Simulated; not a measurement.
Crystal: SiO2.

```xyz
9
Lattice="4.9166 0.0000 0.0000 -2.4583 4.2579 0.0000 0.0000 0.0000 5.4316" Properties=species:S:1:pos:R:3 pbc="T T T"
Si    2.3049    0.0000    3.6211
Si    1.3058    2.2618    0.0000
Si   -1.1524    1.9961    1.8105
O     3.2409    0.6154    2.4561
O     2.7632    2.4989    0.6455
O     1.3708    1.1435    4.2666
O     0.3049    1.7589    1.1650
O     0.7826    3.6424    4.7861
O    -1.0875    3.1144    2.9756
```

The cell comes from a database or a generator and needn't be the stable form of this composition.

Base run:

| Property | Result |
| --- | --- |
| Program | unnamed code |
| Functional | PBE |
| Potentials or basis | JTH PAW |
| Cutoff | 1380 eV (not typed: the program's choice for these potentials) |
| k mesh | 6 × 6 × 5 |
| Occupations | fermi-dirac, width 0.05 eV |
| Spin | no spin polarisation |

Its results: band gap on the k mesh 5.93 eV, indirect (least direct gap 6.24 eV); pressure 3.7 GPa; largest force 0.142 eV/Å.

**Question.** The run is repeated on the same cell with these changes: potentials or basis from JTH PAW to built-in PAW; cutoff from 1380 eV (not typed: the program's choice for these potentials) to 420 eV (not typed: the program's choice for these potentials); k mesh from 6 × 6 × 5 to 11 × 11 × 9. What comes out?

**Answer.** Band gap on the k mesh 5.95 eV, indirect (least direct gap 6.25 eV); pressure 5.6 GPa; largest force 0.284 eV/Å.

Caveats: odd divisions of the mesh miss points on the zone boundary, where band edges often lie, so the gap on the mesh can be too wide (some runs).

Wall time of the runs with 9 atoms in the input: PBE single point, 8.4 s; PBE band structure, 53 s. They ran on 4 threads of Arm Neoverse V2. Launch command: `dft run input.yaml --threads 4 --pin off --max-ram 11264MiB --backend cpu --events-out ev --progress --plain --runs-dir out`. Each time covers all that its run computed. The hosts were shared, and the program was a development build.
